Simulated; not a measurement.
# Nb (Im-3m): a series of runs

The runs below take Nb through single point, relaxation of cell and atoms, with PBE, BLYP+D4, revPBE.

All numbers are computed with an electronic-structure code; they aren't measurements. Logs are shortened: lines on timing, memory, paths and dates and some standing lists are left out, and cuts for length are marked.

## 1. The structure

It takes space group Im-3m (No. 229, cubic). Conventional cell: a = 3.328 Å, b = 3.328 Å, c = 3.328 Å, α = 90.00°, β = 90.00°, γ = 90.00°. Around Nb (site symmetry m-3m) lie 8 Nb at 2.88 Å.

## 2. Single point, PBE

Contents of input.yaml:

```yaml
crystal:
  lattice:
    - [-1.66395, 1.66395, 1.66395]
    - [1.66395, -1.66395, 1.66395]
    - [1.66395, 1.66395, -1.66395]
  atoms:
    - { symbol: Nb, position: [0.0, 0.0, 0.0] }
kpoints:
  mp_grid: { grid: [11, 11, 11] }
scf:
  occupations: { method: gaussian, width: 0.028 }
hamiltonian:
  xc: pbe
  pseudopotentials: { kind: all_electron, lapw: { basis_error: 0.001 } }
output:
  forces: true
  stress: true
  eigenvalues: true
```

Potentials or basis: all-electron LAPW, scalar-relativistic.

Run with:

```bash
$ dft run input.yaml --threads 1 --pin off --max-ram 3072MiB --backend cpu --events-out ev --progress --plain --runs-dir out
```

Output:

```text
Warning: RAYON_NUM_THREADS=1 ignored (pool sized by the plan → 1); use --threads N
LAPW: plane waves up to 7.546 Å⁻¹, error target 1.0e-3 eV per atom; small_component_spin mean_spin; Nb in spheres of 1.441 Å, 29 of its electrons in bands, Dirac shells [] (how accurate: hamiltonian.pseudopotentials.lapw.basis_error, Limitations)
Engine: dft, aarch64-unknown-linux-gnu
Pseudopotentials: kind: all_electron
Pseudopotential: Nb, LAPW, valence charge 29, lapw/all_electron/scalar/gaussian/Nb, Koelling and Harmon's equation, gaussian nucleus
Functional definition: PBE
  parameter kappa = 0.804
  parameter beta = 0.06672455060314922
  exchange = pbe_x(kappa = kappa, mu = beta*pi^2/3)
  correlation = pbe_c(beta = beta)
Crystal: 1 atoms, lattice volume = 18.428 Å³
Basis set: ecut = 216.95130980443867 eV, 135 PW (Γ), exchange–correlation at level 2
Bands: 19, of which v1, the nominal top of the filled ones, is band 15 counted from 1 (14 counted from 0)
Symmetry: 48 space group operations
Space group: Im-3m (ITA 229), of the structure as read, at distance tolerance 2.6e-5 Å
k-points: 56 of 1331
Non-local potential: Nb, projectors of the file, none
Initial density: superposition of atomic densities (chi_scale 0.1, normalization cell)
Initial wavefunctions: plane waves of lowest kinetic energy (no species holds an atomic orbital)
Functional: x = pbe(κ = 0.804, μ = 0.2195149727645171), c = pbe(β = 0.06672455060314922)
iter 1 solved again at ethr=8.18e-4 eV; its pass at ethr=1.00e-1 eV (dr2=2.37e-1 eV) is discarded
SCF iter   1: F=—  HF=-103946.176479 eV  |F-HF|=—  |Δ(HF+E_count)|=         —  Δρ=4.25e-2  dr2=2.38e-1  ethr=8.18e-4  ⟨swp⟩=2.6  Hψ=6541  notcnv=0
preconditioner: auto → none  [insulator: Δε(μ)=0.110 eV  Ē_g=7.725 eV  σ=0.028 eV  W_gap=0.94  n_scr=12 (ndim 8)  ℏωp=19.3 eV  f_vac=0.000  D(μ)=0.24/eV (n_scr^D=0)  ε∞_Penn≈7.3]
iter 2 solved again at ethr=4.38e-5 eV; its pass at ethr=8.18e-4 eV (dr2=1.27e-2 eV) is discarded
SCF iter   2: F=—  HF=-103945.716405 eV  |F-HF|=—  |Δ(HF+E_count)|=   4.60e-1  Δρ=1.09e-2  dr2=1.27e-2  ethr=4.38e-5  ⟨swp⟩=2.0  Hψ=5434  notcnv=0
SCF iter   3: F=—  HF=-103945.708306 eV  |F-HF|=—  |Δ(HF+E_count)|=         —  Δρ=3.85e-3  dr2=1.45e-3  ethr=4.38e-5  ⟨swp⟩=2.0  Hψ=3100  notcnv=0
the basis was enlarged: its passes take 266.9 KiB over the memory plan, 1 of 1 planned eigensolver slots
SCF iter   4: F=—  HF=-103945.708457 eV  |F-HF|=—  |Δ(HF+E_count)|=   1.51e-4  Δρ=4.68e-4  dr2=1.77e-5  ethr=5.02e-6  ⟨swp⟩=2.0  Hψ=3047  notcnv=0
SCF iter   5: F=—  HF=-103945.708478 eV  |F-HF|=—  |Δ(HF+E_count)|=   2.08e-5  Δρ=5.10e-5  dr2=2.53e-7  ethr=6.10e-8  ⟨swp⟩=2.0  Hψ=3047  notcnv=0
SCF iter   6: F=-103945.708478 eV  HF=-103945.708478 eV  |F-HF|=6.11e-10  |Δ(HF+E_count)|=   2.82e-7  Δρ=1.00e-6  dr2=8.75e-11  ethr=8.71e-10  ⟨swp⟩=2.2  Hψ=3057  notcnv=0
SCF 1 converged in 6 iterations: F = -103945.708478 eV  dr2 = 8.75e-11
SCF converged after 6 iterations
Free energy (F): -103945.708478 eV
Harris-Foulkes:  -103945.708478 eV  (|F-HF|=6.11e-10)
Internal energy: -103945.707464 eV  (E = F + TS)
E sigma→0 (E₀):  -103945.707971 eV
Entropy (-TS):   -0.001014 eV (-1.014 meV/atom)
Fermi energy:    19.343979 eV
--- Per-component energies (eV) ---
  E_band       = -3712.302167
  E_kinetic    = 107539.977701
  E_xc         = -3239.813009
  E_electrostatic = -208245.872157  (all electrons and nuclei)
  E_smearing   = -0.001014  (= −TS)
  E_closure    = 0.000000  (closes the sum)
  E_atoms      = -103935.548123  (free atoms, spherical and without spin; not in F)
  Σ components = -103945.708478   (vs F -103945.708478, Δ=0.00e0)
  Basis errors (estimates in eV, not in F): energy 2.3e-4 per atom: plane waves 1.9e-4 (1.0e-4 summed), levels above the bands 0.0e0, relativity 6.3e-8, radial functions 3.9e-5, core shells 9.4e-8; eigenvalues (radial functions only) 2.9e-6; not estimated: angular momenta, meshes, grids; target (lapw.basis_error) 1.0e-3; muffin-tin radii Nb 1.441 Å
--- Forces (eV/Å), atoms counted from 1 ---
  atom   1  Nb    -0.00000000    -0.00000000    -0.00000000
  max |Σ_I F_I| component: 2.79e-31 eV/Å
--- Stress (GPa, compression-positive) ---
       -1.745436      -0.000000       0.000000
       -0.000000      -1.745436       0.000000
        0.000000       0.000000      -1.745436
  P = ⅓ Tr σ = -1.7454 GPa (-17.454 kbar)
--- Band table (eV; the first three rows and the last of 56) ---
  k-point 0: bands = ["-323.1315", "-323.1315", "-323.1315", "-172.7214", "-172.7214", "-172.7069", "-172.7069", "-172.7069", "-34.9765", "-10.3332", "-10.3332", "-10.3332", "13.5459", "19.7730", "19.7730", "19.7730", "22.6082", "22.6082", "33.4867"]
  k-point 1: bands = ["-323.1315", "-323.1315", "-323.1315", "-172.7214", "-172.7214", "-172.7069", "-172.7069", "-172.7069", "-34.9590", "-10.4407", "-10.3661", "-10.3340", "13.8731", "19.5752", "19.7180", "20.0885", "22.3297", "22.6113", "33.7383"]
  k-point 2: bands = ["-323.1315", "-323.1315", "-323.1315", "-172.7214", "-172.7214", "-172.7069", "-172.7069", "-172.7069", "-34.9118", "-10.7221", "-10.4533", "-10.3363", "14.7304", "19.0917", "19.4664", "21.0028", "22.0251", "22.6568", "34.0375"]
  k-point 55: bands = ["-323.1315", "-323.1315", "-323.1315", "-172.7214", "-172.7214", "-172.7069", "-172.7069", "-172.7069", "-34.6003", "-11.2021", "-11.1824", "-11.1824", "15.9046", "15.9551", "24.2629", "24.2629", "24.6949", "27.8489", "29.0544"]
```

It took 4 s on 1 thread of Arm Neoverse V1, shared host; peak memory 0.24 GiB.

Results:

```
Free energy            : -103945.7085 eV
Pressure               : -1.7 GPa
Band gap on the k mesh : none (metal or under the smearing width)
```

## 3. Single point, PBE

Edit input.yaml of step 2 so:

```diff
@@ -10,3 +10,3 @@
 scf:
-  occupations: { method: gaussian, width: 0.028 }
+  occupations: { method: gaussian, width: 0.05 }
 hamiltonian:
```

Potentials or basis: all-electron LAPW, scalar-relativistic.

Run with:

```bash
$ dft run input.yaml --threads 1 --pin off --max-ram 3072MiB --backend cpu --events-out ev --progress --plain --runs-dir out
```

Output:

```text
Warning: RAYON_NUM_THREADS=1 ignored (pool sized by the plan → 1); use --threads N
LAPW: plane waves up to 7.546 Å⁻¹, error target 1.0e-3 eV per atom; small_component_spin mean_spin; Nb in spheres of 1.441 Å, 29 of its electrons in bands, Dirac shells [] (how accurate: hamiltonian.pseudopotentials.lapw.basis_error, Limitations)
[... 8 set-up lines as earlier in the session ...]
Crystal: 1 atoms, lattice volume = 18.428 Å³
Basis set: ecut = 216.95130980443867 eV, 135 PW (Γ), exchange–correlation at level 2
Bands: 19, of which v1, the nominal top of the filled ones, is band 15 counted from 1 (14 counted from 0)
[... 2 set-up lines as earlier in the session ...]
k-points: 56 of 1331
[... 4 set-up lines as earlier in the session ...]
iter 1 solved again at ethr=8.17e-4 eV; its pass at ethr=1.00e-1 eV (dr2=2.37e-1 eV) is discarded
SCF iter   1: F=—  HF=-103946.176590 eV  |F-HF|=—  |Δ(HF+E_count)|=         —  Δρ=4.24e-2  dr2=2.38e-1  ethr=8.17e-4  ⟨swp⟩=2.6  Hψ=6541  notcnv=0
preconditioner: auto → none  [insulator: Δε(μ)=0.110 eV  Ē_g=7.725 eV  σ=0.050 eV  W_gap=0.87  n_scr=12 (ndim 8)  ℏωp=19.3 eV  f_vac=0.000  D(μ)=0.36/eV (n_scr^D=0)  ε∞_Penn≈7.3]
iter 2 solved again at ethr=4.35e-5 eV; its pass at ethr=8.17e-4 eV (dr2=1.26e-2 eV) is discarded
SCF iter   2: F=—  HF=-103945.717298 eV  |F-HF|=—  |Δ(HF+E_count)|=   4.59e-1  Δρ=1.08e-2  dr2=1.26e-2  ethr=4.35e-5  ⟨swp⟩=2.0  Hψ=5375  notcnv=0
SCF iter   3: F=—  HF=-103945.709283 eV  |F-HF|=—  |Δ(HF+E_count)|=         —  Δρ=3.84e-3  dr2=1.43e-3  ethr=4.35e-5  ⟨swp⟩=2.0  Hψ=3049  notcnv=0
the basis was enlarged: its passes take 266.9 KiB over the memory plan, 1 of 1 planned eigensolver slots
SCF iter   4: F=—  HF=-103945.709460 eV  |F-HF|=—  |Δ(HF+E_count)|=   1.76e-4  Δρ=4.86e-4  dr2=1.91e-5  ethr=4.94e-6  ⟨swp⟩=2.0  Hψ=3050  notcnv=0
SCF iter   5: F=—  HF=-103945.709481 eV  |F-HF|=—  |Δ(HF+E_count)|=   2.10e-5  Δρ=5.19e-5  dr2=2.56e-7  ethr=6.57e-8  ⟨swp⟩=2.0  Hψ=3050  notcnv=0
SCF iter   6: F=-103945.709481 eV  HF=-103945.709481 eV  |F-HF|=1.62e-9  |Δ(HF+E_count)|=   2.88e-7  Δρ=1.73e-6  dr2=4.27e-10  ethr=8.82e-10  ⟨swp⟩=2.1  Hψ=3059  notcnv=0
SCF 1 converged in 6 iterations: F = -103945.709481 eV  dr2 = 4.27e-10
SCF converged after 6 iterations
Free energy (F): -103945.709481 eV
Harris-Foulkes:  -103945.709481 eV  (|F-HF|=1.62e-9)
Internal energy: -103945.706756 eV  (E = F + TS)
E sigma→0 (E₀):  -103945.708118 eV
Entropy (-TS):   -0.002725 eV (-2.725 meV/atom)
Fermi energy:    19.351287 eV
--- Per-component energies (eV) ---
  E_band       = -3712.223931
  E_kinetic    = 107539.950884
  E_xc         = -3239.817035
  E_electrostatic = -208245.840605  (all electrons and nuclei)
  E_smearing   = -0.002725  (= −TS)
  E_closure    = 0.000000  (closes the sum)
  E_atoms      = -103935.548123  (free atoms, spherical and without spin; not in F)
  Σ components = -103945.709481   (vs F -103945.709481, Δ=0.00e0)
  Basis errors (estimates in eV, not in F): energy 2.3e-4 per atom: plane waves 1.9e-4 (1.0e-4 summed), levels above the bands 0.0e0, relativity 6.3e-8, radial functions 4.0e-5, core shells 9.4e-8; eigenvalues (radial functions only) 2.9e-6; not estimated: angular momenta, meshes, grids; target (lapw.basis_error) 1.0e-3; muffin-tin radii Nb 1.441 Å
--- Forces (eV/Å), atoms counted from 1 ---
  atom   1  Nb    -0.00000000    -0.00000000    -0.00000000
  max |Σ_I F_I| component: 4.60e-31 eV/Å
--- Stress (GPa, compression-positive) ---
       -1.816050       0.000000      -0.000000
        0.000000      -1.816050       0.000000
       -0.000000       0.000000      -1.816050
  P = ⅓ Tr σ = -1.8161 GPa (-18.161 kbar)
--- Band table (eV; the first three rows and the last of 56) ---
  k-point 0: bands = ["-323.1284", "-323.1284", "-323.1284", "-172.7184", "-172.7184", "-172.7037", "-172.7037", "-172.7037", "-34.9734", "-10.3303", "-10.3303", "-10.3303", "13.5460", "19.7747", "19.7747", "19.7747", "22.6098", "22.6098", "33.4867"]
  k-point 1: bands = ["-323.1284", "-323.1284", "-323.1284", "-172.7184", "-172.7184", "-172.7037", "-172.7037", "-172.7037", "-34.9559", "-10.4378", "-10.3632", "-10.3311", "13.8733", "19.5768", "19.7197", "20.0903", "22.3313", "22.6129", "33.7384"]
  k-point 2: bands = ["-323.1284", "-323.1284", "-323.1284", "-172.7184", "-172.7184", "-172.7037", "-172.7037", "-172.7037", "-34.9087", "-10.7192", "-10.4504", "-10.3334", "14.7306", "19.0933", "19.4678", "21.0046", "22.0267", "22.6584", "34.0377"]
  k-point 55: bands = ["-323.1284", "-323.1284", "-323.1284", "-172.7184", "-172.7184", "-172.7037", "-172.7037", "-172.7037", "-34.5972", "-11.1994", "-11.1796", "-11.1796", "15.9053", "15.9558", "24.2649", "24.2649", "24.6971", "27.8494", "29.0551"]
```

Wall time 3.9 s (1 thread of Arm Neoverse V1, shared host); peak memory 0.24 GiB.

Results:

| Item | Value |
| --- | --- |
| Free energy | -103945.7095 eV |
| Pressure | -1.8 GPa |
| Band gap on the k mesh | none (metal or under the smearing width) |

(Part 1 of 2 ends here.)
